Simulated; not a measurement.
Crystal: Te2Au.

```xyz
3
Lattice="3.5974 -2.2073 0.0000 3.5974 2.2073 0.0000 -0.0034 0.0000 5.0703" Properties=species:S:1:pos:R:3 pbc="T T T"
Au    0.0000    0.0000    0.0000
Te    2.2326    0.0000    3.6084
Te    4.9587    0.0000    1.4619
```

Base run:

```yaml
Program: an electronic-structure code
Functional: PBEsol
Potentials_or_basis: built-in PAW
Cutoff: "420 eV (not typed: the program's choice for these potentials)"
k_mesh: 7 × 7 × 5
Occupations: fermi-dirac, width 0.05 eV
Spin: no spin polarisation
Hubbard_terms: Au d U = 3 eV
```

Its results: band gap on the k mesh none (metal or under the smearing width); pressure -1.8 GPa; largest force 0.247 eV/Å.

After a change of settings the same cell gave: band gap on the k mesh none (metal or under the smearing width); pressure -1.0 GPa; largest force 0.408 eV/Å. Which change was it?
A. hubbard terms from Au d U = 3 eV to none; hubbard projectors from ortho-atomic (the default) to none
B. hubbard terms from Au d U = 3 eV to Au d U = 6 eV
C. hubbard terms from Au d U = 3 eV to Au d U = 2 eV

B.

Caveats: U without spin polarisation on a metal has little footing; the PAW data sets come from PBE, with cores solved anew for the run's functional, which leaves a small shift of forces and pressure; the U is typed as a test and isn't derived for this compound; the density of states is complete only up to the lowest level of the last band computed.

Time and hardware: 8 timed runs behind this (inputs of 3 atoms) took 16 to 21 s of wall time each (median 20 s), on 2 threads of Arm Neoverse V2. Launch command: `dft run input.yaml --threads 2 --pin off --max-ram 5632MiB --backend cpu --events-out ev --progress --plain --runs-dir out`. The hosts were shared, and the program was a development build.
